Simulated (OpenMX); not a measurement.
A run of OpenMX 3.8.5 is set up as follows.

Contents of HgSe.dat:

```
System.CurrrentDirectory             ./
System.Name                          HgSe
DATA.PATH                            ./DFT_DATA13
level.of.stdout                      1
level.of.fileout                     0
Species.Number                       2
<Definition.of.Atomic.Species
  Hg  Hg8.0-s3p2d2           Hg_PBE13
  Se  Se7.0-s3p2d1           Se_PBE13
Definition.of.Atomic.Species>

Atoms.Number                         2
Atoms.SpeciesAndCoordinates.Unit     FRAC
<Atoms.SpeciesAndCoordinates
    1  Hg   -0.0116338727    0.0000000000    0.0000000000   9.000  9.000
    2  Se    0.7500000000    0.7500000000    0.7500000000   3.000  3.000
Atoms.SpeciesAndCoordinates>

Atoms.UnitVectors.Unit               Ang
<Atoms.UnitVectors
     0.0000000000    3.0390000000    3.0390000000
     3.0390000000    0.0000000000    3.0390000000
     3.0390000000    3.0390000000    0.0000000000
Atoms.UnitVectors>

scf.XcType                           GGA-PBE
scf.SpinPolarization                 off
scf.ElectronicTemperature            580.226
scf.energycutoff                     700.0
scf.maxIter                          100
scf.EigenvalueSolver                 band
scf.Kgrid                            7 7 7
scf.Mixing.Type                      rmm-diisk
scf.Init.Mixing.Weight               0.05
scf.Min.Mixing.Weight                0.001
scf.Max.Mixing.Weight                0.3
scf.Mixing.History                   25
scf.Mixing.StartPulay                8
scf.criterion                        1.0e-8
MD.Type                              nomd
scf.fixed.grid                       0.000000000000 0.000000000000 0.000000000000
```

Potentials or basis: OpenMX 2013 PBE set, Hg8.0-s3p2d2, Se7.0-s3p2d1, grid cutoff 700 Ry.

The run is started by

```bash
$ openmx HgSe.dat -nt 1 > HgSe.std
```

Question: What does it give for the largest force?

Answer: 0.276 eV/Å.

Question: Estimate the Mulliken charges.

Answer: Hg +0.28; Se -0.28 e.

Question: What does it give for the band gap on the k mesh?

Answer: None (metal or under the smearing width).

Forces on the atoms (eV/Å):
```
Hg   0.032  0.188  0.188
Se  -0.032 -0.193 -0.193
```

Caveat: the basis of atomic orbitals isn't converged, which shifts pressures, moduli and gaps. Spin-orbit coupling is left out, which matters for the levels of Hg.

Cost: a run of the PBE single point behind this (2 atoms in its input) took 2.1 min on one thread of Intel Xeon Platinum 8375C (Ice Lake). The host was shared, so the time is rough.
